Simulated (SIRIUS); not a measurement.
# Ag2S (Fm-3m) in SIRIUS: reference runs

Aim: a first look at Ag2S with PBEsol, on the cell as given, and energy against volume gives the equilibrium volume and stiffness.

All numbers are computed with SIRIUS 7.12.0; they aren't measurements. Logs are shortened: lines on timing, memory, paths and dates and some standing lists are left out, and cuts for length are marked. The log counts tension as positive stress, the text compression.

## Step 1: The structure

The structure is cubic, space group Fm-3m (No. 225). The conventional cell has a = 6.248 Å, b = 6.248 Å, c = 6.248 Å, α = 90.00°, β = 90.00°, γ = 90.00°. Ag (site symmetry -43m) is surrounded by 4 S at 2.71 Å. Around S (site symmetry m-3m) lie 8 Ag at 2.71 Å.

The cell is a database's computed one.

## Step 2: Single point, PBEsol

sirius.json

```json
{
  "control": {
    "processing_unit": "cpu",
    "std_evp_solver_name": "lapack",
    "gen_evp_solver_name": "lapack",
    "verbosity": 2,
    "print_forces": true,
    "ortho_rf": true,
    "use_second_variation": true,
    "rmt_max": 3.0,
    "num_bands_to_print": 24,
    "save_wf": true
  },
  "parameters": {
    "electronic_structure_method": "full_potential_lapwlo",
    "xc_functionals": ["XC_GGA_X_PBE_SOL", "XC_GGA_C_PBE_SOL"],
    "core_relativity": "dirac",
    "valence_relativity": "iora",
    "num_fv_states": 37,
    "smearing": "fermi_dirac",
    "smearing_width": 0.0018374661,
    "pw_cutoff": 20,
    "gk_cutoff": 3.46,
    "lmax_apw": 10,
    "lmax_rho": 8,
    "lmax_pot": 8,
    "num_mag_dims": 0,
    "auto_rmt": 0,
    "ngridk": [7, 7, 7],
    "shiftk": [0, 0, 0],
    "num_dft_iter": 80,
    "energy_tol": 1e-07,
    "density_tol": 1e-05,
    "use_symmetry": true
  },
  "settings": {"tol_ne": 1e-10},
  "iterative_solver": {"type": "exact"},
  "mixer": {"type": "anderson", "beta": 0.5, "max_history": 8},
  "unit_cell": {
    "lattice_vectors": [[0.0, 5.9034817366, 5.9034817366], [5.9034817366, 0.0, 5.9034817366], [5.9034817366, 5.9034817366, 0.0]],
    "atom_types": ["Ag", "S"],
    "atom_files": {"Ag": "Ag.json", "S": "S.json"},
    "atoms": {"Ag": [[0.25, 0.25, 0.25], [0.75, 0.75, 0.75]], "S": [[0.0, 0.0, 0.0]]}
  }
}
```

Ag.json

```json
{
  "name": "silver",
  "symbol": "Ag",
  "number": 47,
  "mass": 107.8682,
  "rmin": 1e-06,
  "rmt": 2.54,
  "nrmt": 800,
  "rinf": 15.52,
  "core": "1s2s2p3s3p3d",
  "valence": [
    {"basis": [{"enu": -0.04, "dme": 0, "n": 0, "auto": 0}, {"enu": -0.04, "dme": 1, "n": 0, "auto": 0}]},
    {"l": 0, "n": 1, "basis": [{"enu": 0.06, "dme": 0, "n": 0, "auto": 0}]},
    {"l": 1, "n": 2, "basis": [{"enu": 0.06, "dme": 0, "n": 0, "auto": 0}]},
    {"l": 2, "n": 3, "basis": [{"enu": 0.0551, "dme": 0, "n": 0, "auto": 0}]},
    {"l": 3, "n": 4, "basis": [{"enu": 0.06, "dme": 0, "n": 0, "auto": 0}]}
  ],
  "lo": [
    {"l": 0, "basis": [{"enu": 0.06, "dme": 0, "n": 0, "auto": 0}, {"enu": 0.06, "dme": 1, "n": 0, "auto": 0}]},
    {
      "l": 0,
      "basis": [{"enu": -3.2497, "dme": 0, "n": 4, "auto": 1}, {"enu": -3.2497, "dme": 1, "n": 4, "auto": 1}]
    },
    {
      "l": 0,
      "basis": [{"enu": -3.2497, "dme": 1, "n": 4, "auto": 1}, {"enu": 0.06, "dme": 0, "n": 0, "auto": 0}]
    },
    {"l": 0, "basis": [{"enu": 0.06, "dme": 0, "n": 0, "auto": 0}, {"enu": 2.54, "dme": 0, "n": 0, "auto": 0}]},
    {"l": 1, "basis": [{"enu": 0.06, "dme": 0, "n": 0, "auto": 0}, {"enu": 0.06, "dme": 1, "n": 0, "auto": 0}]},
    {
      "l": 1,
      "basis": [{"enu": -1.9195, "dme": 0, "n": 4, "auto": 1}, {"enu": -1.9195, "dme": 1, "n": 4, "auto": 1}]
    },
    {
      "l": 1,
      "basis": [{"enu": -1.9195, "dme": 1, "n": 4, "auto": 1}, {"enu": 0.06, "dme": 0, "n": 0, "auto": 0}]
    },
    {"l": 1, "basis": [{"enu": 0.06, "dme": 0, "n": 0, "auto": 0}, {"enu": 2.912, "dme": 0, "n": 0, "auto": 0}]},
    {
      "l": 2,
      "basis": [{"enu": 0.0551, "dme": 0, "n": 0, "auto": 0}, {"enu": 0.0551, "dme": 1, "n": 0, "auto": 0}]
    },
    {
      "l": 2,
      "basis": [{"enu": 0.0551, "dme": 1, "n": 0, "auto": 0}, {"enu": 0.0551, "dme": 2, "n": 0, "auto": 0}]
    },
    {
      "l": 2,
      "basis": [{"enu": 0.0551, "dme": 0, "n": 0, "auto": 0}, {"enu": 2.4731, "dme": 0, "n": 0, "auto": 0}]
    },
    {"l": 3, "basis": [{"enu": 0.06, "dme": 0, "n": 0, "auto": 0}, {"enu": 0.06, "dme": 1, "n": 0, "auto": 0}]},
    {"l": 3, "basis": [{"enu": 0.06, "dme": 0, "n": 0, "auto": 0}, {"enu": 2.757, "dme": 0, "n": 0, "auto": 0}]}
  ],
  "free_atom": [... radial grid and density of the free atom, the start of the SCF ...]
}
```

S.json

```json
{
  "name": "sulphur",
  "symbol": "S",
  "number": 16,
  "mass": 32.065,
  "rmin": 1e-06,
  "rmt": 2.29,
  "nrmt": 800,
  "rinf": 13.52,
  "core": "1s2s",
  "valence": [
    {"basis": [{"enu": -0.04, "dme": 0, "n": 0, "auto": 0}, {"enu": -0.04, "dme": 1, "n": 0, "auto": 0}]},
    {"l": 0, "n": 1, "basis": [{"enu": -0.0766, "dme": 0, "n": 0, "auto": 0}]},
    {"l": 1, "n": 2, "basis": [{"enu": 0.06, "dme": 0, "n": 0, "auto": 0}]},
    {"l": 2, "n": 3, "basis": [{"enu": 0.06, "dme": 0, "n": 0, "auto": 0}]},
    {"l": 3, "n": 4, "basis": [{"enu": 0.06, "dme": 0, "n": 0, "auto": 0}]}
  ],
  "lo": [
    {
      "l": 0,
      "basis": [{"enu": -0.0766, "dme": 0, "n": 0, "auto": 0}, {"enu": -0.0766, "dme": 1, "n": 0, "auto": 0}]
    },
    {
      "l": 0,
      "basis": [{"enu": -0.0766, "dme": 1, "n": 0, "auto": 0}, {"enu": -0.0766, "dme": 2, "n": 0, "auto": 0}]
    },
    {
      "l": 0,
      "basis": [{"enu": -0.0766, "dme": 0, "n": 0, "auto": 0}, {"enu": 2.2117, "dme": 0, "n": 0, "auto": 0}]
    },
    {"l": 1, "basis": [{"enu": 0.06, "dme": 0, "n": 0, "auto": 0}, {"enu": 0.06, "dme": 1, "n": 0, "auto": 0}]},
    {
      "l": 1,
      "basis": [{"enu": -5.4282, "dme": 0, "n": 2, "auto": 1}, {"enu": -5.4282, "dme": 1, "n": 2, "auto": 1}]
    },
    {
      "l": 1,
      "basis": [{"enu": -5.4282, "dme": 1, "n": 2, "auto": 1}, {"enu": 0.06, "dme": 0, "n": 0, "auto": 0}]
    },
    {"l": 1, "basis": [{"enu": 0.06, "dme": 0, "n": 0, "auto": 0}, {"enu": 3.5687, "dme": 0, "n": 0, "auto": 0}]},
    {"l": 2, "basis": [{"enu": 0.06, "dme": 0, "n": 0, "auto": 0}, {"enu": 0.06, "dme": 1, "n": 0, "auto": 0}]},
    {"l": 2, "basis": [{"enu": 0.06, "dme": 1, "n": 0, "auto": 0}, {"enu": 0.06, "dme": 2, "n": 0, "auto": 0}]},
    {"l": 2, "basis": [{"enu": 0.06, "dme": 0, "n": 0, "auto": 0}, {"enu": 3.0348, "dme": 0, "n": 0, "auto": 0}]},
    {"l": 3, "basis": [{"enu": 0.06, "dme": 0, "n": 0, "auto": 0}, {"enu": 0.06, "dme": 1, "n": 0, "auto": 0}]}
  ],
  "free_atom": [... radial grid and density of the free atom, the start of the SCF ...]
}
```

sirius_start.json

```json
{
  "control": {
    "processing_unit": "cpu",
    "std_evp_solver_name": "lapack",
    "gen_evp_solver_name": "lapack",
    "verbosity": 1,
    "print_forces": false,
    "ortho_rf": true,
    "use_second_variation": true,
    "rmt_max": 3.0,
    "num_bands_to_print": 24,
    "save_wf": false
  },
  "parameters": {
    "electronic_structure_method": "full_potential_lapwlo",
    "xc_functionals": ["XC_LDA_X", "XC_LDA_C_PW"],
    "core_relativity": "dirac",
    "valence_relativity": "iora",
    "num_fv_states": 37,
    "smearing": "fermi_dirac",
    "smearing_width": 0.0055123983,
    "pw_cutoff": 20,
    "gk_cutoff": 2.77,
    "lmax_apw": 10,
    "lmax_rho": 8,
    "lmax_pot": 8,
    "num_mag_dims": 0,
    "auto_rmt": 0,
    "ngridk": [3, 3, 3],
    "shiftk": [0, 0, 0],
    "num_dft_iter": 30,
    "energy_tol": 0.01,
    "density_tol": 0.05,
    "use_symmetry": true
  },
  "settings": {"tol_ne": 1e-10},
  "iterative_solver": {"type": "exact"},
  "mixer": {"type": "anderson", "beta": 0.5, "max_history": 8},
  "unit_cell": {
    "lattice_vectors": [[0.0, 5.9034817366, 5.9034817366], [5.9034817366, 0.0, 5.9034817366], [5.9034817366, 5.9034817366, 0.0]],
    "atom_types": ["Ag", "S"],
    "atom_files": {"Ag": "Ag.json", "S": "S.json"},
    "atoms": {"Ag": [[0.25, 0.25, 0.25], [0.75, 0.75, 0.75]], "S": [[0.0, 0.0, 0.0]]}
  }
}
```

Potentials or basis: all-electron FP-LAPW, apw+lo standard.

Command:

```
$ OMP_NUM_THREADS=1 sirius.scf --input=sirius_start.json --output=start.json
$ OMP_NUM_THREADS=1 sirius.scf --input=sirius.json --output=output.json --task=1
```

Output:

```text
[info] SIRIUS version : 7.12.0
[info] number of MPI ranks           : 1
[info] MPI grid                      : 1 1
[info] maximum number of OMP threads : 1
[fft] FFT context for density and potential
[fft] =====================================
[fft]   plane wave cutoff                     : 20
[fft]   grid size                             : 60 60 60   total : 216000
[fft]   grid limits                           : -29 30   -29 30   -29 30
[fft]   number of G-vectors within the cutoff : 55657
[fft]   number of G-shells                    : 1442
[fft] FFT context for coarse grid
[fft] =====================================
[fft]   plane wave cutoff                     : 6.92
[fft]   grid size                             : 24 24 24   total : 13824
[fft]   grid limits                           : -11 12   -11 12   -11 12
[fft]   number of G-vectors within the cutoff : 2277
[fft]   number of G-shells                    : 85
[unit cell] lattice vectors
[unit cell]   a1 :       0.0000000000      5.9034817366      5.9034817366
[unit cell]   a2 :       5.9034817366      0.0000000000      5.9034817366
[unit cell]   a3 :       5.9034817366      5.9034817366      0.0000000000
[unit cell] reciprocal lattice vectors
[unit cell]   b1 :      -0.5321592907      0.5321592907      0.5321592907
[unit cell]   b2 :       0.5321592907     -0.5321592907      0.5321592907
[unit cell]   b3 :       0.5321592907      0.5321592907     -0.5321592907
[unit cell] unit cell volume :       411.48562473 [a.u.^3]
[unit cell] 1/sqrt(omega)    :         0.04929725
[unit cell] MT volume        :       187.58708183 (45.59%)
[unit cell] IT volume        :       223.89854290 (54.41%)
[unit cell] number of atom types : 2
[unit cell] type id : 0 symbol : Ag mt_radius :   2.540000 num_atoms : 2
[unit cell] type id : 1 symbol :  S mt_radius :   2.290000 num_atoms : 1
[unit cell] total number of atoms : 3
[unit cell] number of symmetry classes : 2
[unit cell] atom id  type id  class id             position                      vector_field
[unit cell] ------------------------------------------------------------------------------------------
[unit cell]      0        0        0      0.25000   0.25000   0.25000      0.00000   0.00000   0.00000
[... 351 lines left out ...]
[diagonalize] ik:   18   -5.389860   -5.389860   -5.389860   -3.191673   -3.191626   -1.852073   -1.852058   -1.851802   -1.851028   -1.850774   -1.850771   -0.317505   -0.060452   -0.027134   -0.019483   -0.003813    0.003193    0.012968    0.021915    0.025393    0.040061    0.040649    0.058247    0.081171
[diagonalize] ik:   19   -5.389860   -5.389860   -5.389860   -3.191653   -3.191645   -1.852105   -1.852025   -1.851561   -1.851268   -1.850812   -1.850735   -0.317100   -0.048403   -0.038559   -0.020841    0.001519    0.002494    0.020820    0.023757    0.030011    0.033850    0.035752    0.036392    0.080791
[generate_core_charge_density] atom class : 0
[generate_core_charge_density]   n,l,k : 1 0 1  energy :        -929.54858802
[generate_core_charge_density]   n,l,k : 2 0 1  energy :        -136.59020280
[generate_core_charge_density]   n,l,k : 2 1 1  energy :        -126.93249801
[generate_core_charge_density]   n,l,k : 2 1 2  energy :        -120.49424035
[generate_core_charge_density]   n,l,k : 3 0 1  energy :         -24.79251824
[generate_core_charge_density]   n,l,k : 3 1 1  energy :         -20.95059817
[generate_core_charge_density]   n,l,k : 3 1 2  energy :         -19.81420992
[generate_core_charge_density]   n,l,k : 3 2 2  energy :         -13.00677025
[generate_core_charge_density]   n,l,k : 3 2 3  energy :         -12.77781036
[generate_core_charge_density] atom class : 1
[generate_core_charge_density]   n,l,k : 1 0 1  energy :         -87.91085163
[... 25 lines left out ...]
[find] valence_eval_sum               :     -66.88916156
[find] core_eval_sum                  :   -6525.29286956
[find] kinetic energy                 :   11520.23764255
[find] enuc                           :  -13382.76953421
[find] <rho|V^{XC}>                   :    -418.87649456
[find] <rho|E^{XC}>                   :    -318.84763576
[find] <mag|B^{XC}>                   :       0.00000000
[find] <rho|V^{H}>                    :  -17693.54317913
[find] smearing (-TS)                 :      -0.00007230
[find] SCF correction                 :      -0.00009327
[find] Total energy                   :  -11028.15121026 (Ha),  -22056.30242051 (Ry)
[find] Free energy (E-TS)             :  -11028.15128256 (Ha),  -22056.30256511 (Ry)
[find] band gap (eV)                  :       0.00000000
[find] Efermi                         :       0.16296710
[find] iteration : 7, RMS (target) : 4.9048e-06 (1.0000e-05) , energy difference (target) : 4.4416e-08 (1.0000e-07)
[find] converged after 8 SCF iterations!
[find] Charges and magnetic moments
[find] --------------------------------------------------------------------------------
[find] atom      charge    core leakage
[find] --------------------------------------------------------------------------------
[find]    0   45.744773    2.368921e-09
[find]    1   45.744773    2.368921e-09
[find]    2   14.680028    3.007163e-06
[find] total core leakage    : 3.01190114e-06
[find] interstitial charge   : 3.830419
[find] total charge          : 109.999993
[find] Energy
[find] --------------------------------------------------------------------------------
[find] valence_eval_sum               :     -66.88916156
[find] core_eval_sum                  :   -6525.29286956
[find] kinetic energy                 :   11520.23764255
[find] enuc                           :  -13382.76953421
[find] <rho|V^{XC}>                   :    -418.87649456
[find] <rho|E^{XC}>                   :    -318.84763576
[find] <mag|B^{XC}>                   :       0.00000000
[find] <rho|V^{H}>                    :  -17693.54317913
[find] smearing (-TS)                 :      -0.00007230
[find] SCF correction                 :      -0.00009327
[find] Total energy                   :  -11028.15121026 (Ha),  -22056.30242051 (Ry)
[find] Free energy (E-TS)             :  -11028.15128256 (Ha),  -22056.30256511 (Ry)
[find] band gap (eV)                  :       0.00000000
[find] Efermi                         :       0.16296710
[ground_state]
[ground_state] ==== total Forces in Ha/bohr =====
[ground_state] atom:    0, force:       0.0000000     -0.0000000     -0.0000000
[ground_state] atom:    1, force:      -0.0000000     -0.0000000     -0.0000000
[ground_state] atom:    2, force:       0.0000000      0.0000000      0.0000000
[ground_state] ==== contribution from density =====
[ground_state] atom:    0, force:      -0.0000000     -0.0000000     -0.0000000
[ground_state] atom:    1, force:       0.0000000      0.0000000      0.0000000
[ground_state] atom:    2, force:       0.0000000      0.0000000      0.0000000
[ground_state] ==== contribution from Hartree potential =====
[ground_state] atom:    0, force:       0.0000000      0.0000000     -0.0000000
[ground_state] atom:    1, force:       0.0000000      0.0000000      0.0000000
[ground_state] atom:    2, force:       0.0000000      0.0000000      0.0000000
[ground_state] ==== contribution from IBS =====
[ground_state] atom:    0, force:       0.0000000     -0.0000000     -0.0000000
[ground_state] atom:    1, force:      -0.0000000     -0.0000000     -0.0000000
[ground_state] atom:    2, force:       0.0000000      0.0000000      0.0000000
```

It took 77 s on 1 thread of Arm Neoverse V1, shared host; peak memory 0.52 GiB.

Results:

```
Free energy                                       : -300091.2841 eV
Band gap on the k mesh                            : none (metal or under the smearing width)
All electrons inside the program's atomic spheres : Ag 45.74; S 14.68 (radii Ag 2.54, S 2.29 bohr)
```

Levels at points of the mesh, in eV from the Fermi level:
```csv
k point,band 22,band 23,band 24,band 25,band 26,band 27,band 28,band 29
"(0.00, 0.00, 0.00)",-2.54,-1.36,-0.04,-0.04,-0.04,4.30,4.30,4.30
```

(Continued in part 2 of 4.)
